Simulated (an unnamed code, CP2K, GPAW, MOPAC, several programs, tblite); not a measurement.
## What each method gives for ReNCl₄ (I4)

ReNCl₄ (I4) from a database of computed structures, relaxed with r2SCAN+rVV10 in the unnamed code, was computed with several methods. The symmetry is I4 (No. 79, tetragonal); a = 8.217 Å, c = 4.003 Å in the conventional setting, 22.52 Å³ an atom. Around Re lie 2 N at 1.67–2.34 Å and 4 Cl at 2.29 Å; around N lie 2 Re at 1.67–2.34 Å; around Cl lie 1 Re at 2.29 Å. The values are computed, spin-unpolarised, and not measurements.

```xyz
6
Lattice="-4.1084 4.1084 2.0014 4.1084 -4.1084 2.0014 4.1084 4.1084 -2.0014" Properties=species:S:1:pos:R:3 pbc="T T T"
Re    0.0000    0.0000    0.0604
N     0.0000    0.0000    1.7256
Cl    3.4870   -1.9323    1.7101
Cl    1.9323    3.4870    1.7101
Cl   -1.9323    4.7298    1.7101
Cl    4.7298    1.9323    1.7101
```

Gaps and times are for a single point on this cell; volume and bulk modulus come from each method's own relaxation or energy curve at fixed shape, which is too stiff where a cell has free coordinates or axes. Times are rough, from shared hosts (Arm Neoverse V2), and each method has its own mesh and cell size. A double dagger marks a value from a curve with shape and coordinates held. PM6 (MOPAC), PM7 (MOPAC), GFN1-xTB (tblite), GFN2-xTB (tblite) treat a cluster of cells at its zone centre, which samples few k points: where these miss a band edge, the gap comes out too large for that reason alone. Gaps from k meshes are read at a limited set of points (mesh, symmetry points, PBE's band edges), so each method's own least gap may be somewhat smaller. xTB and the PM methods were fitted mostly to molecules, and can miss a solid's gap by electronvolts. Minimal bases can be far off for gaps. Curves at held shape can't give the bulk modulus of a layered or molecular crystal, so none is listed. GLLB-SC's gap includes the derivative discontinuity. d marks a direct gap, i an indirect one (no mark: not told apart), a dash a value that wasn't computed or didn't pass its checks.

| method | kind | gap (eV) | own volume (Å³/atom) | bulk modulus (GPa) | atoms computed | processor time |
| --- | --- | --- | --- | --- | --- | --- |
| GFN1-xTB (tblite) | tight binding | 0.60 | – | – | 36 | – |
| GFN2-xTB (tblite) | tight binding | 0.48 | – | – | 36 | – |
| light PBE (260 eV, its own mesh) | light plane-wave | 1.00 i | – | – | 6 | 3.4 s |
| PM7 (MOPAC) | semi-empirical | 8.44 | – | – | 36 | – |
| PM6 (MOPAC) | semi-empirical | 7.78 | – | – | 36 | – |
| PBE/SZV (CP2K) | small basis | 0.56 i | – | – | 6 | – |
| PBE/DZVP (CP2K) | small basis | 0.97 i | 23.14‡ | – | 6 | – |
| PBE | semilocal | 0.99 i | – | – | 6 | 29 s |
| r2SCAN | semilocal | 1.15 i | – | – | 6 | 65 s |
| GLLB-SC (GPAW) | model potential | 1.81 | – | – | 6 | – |

Against r2SCAN (1.15 eV) the nearest gap at the points sampled is that of light PBE (260 eV, its own mesh) (-0.16 eV) and the farthest that of PM7 (MOPAC) (+7.29 eV). r2SCAN is only a yardstick of convenience: semilocal gaps usually lie below measured ones, which GLLB-SC and hybrids aim to mend.

No spin-orbit coupling is included; it can move band edges with weight on the heavy atoms by tenths of an eV.
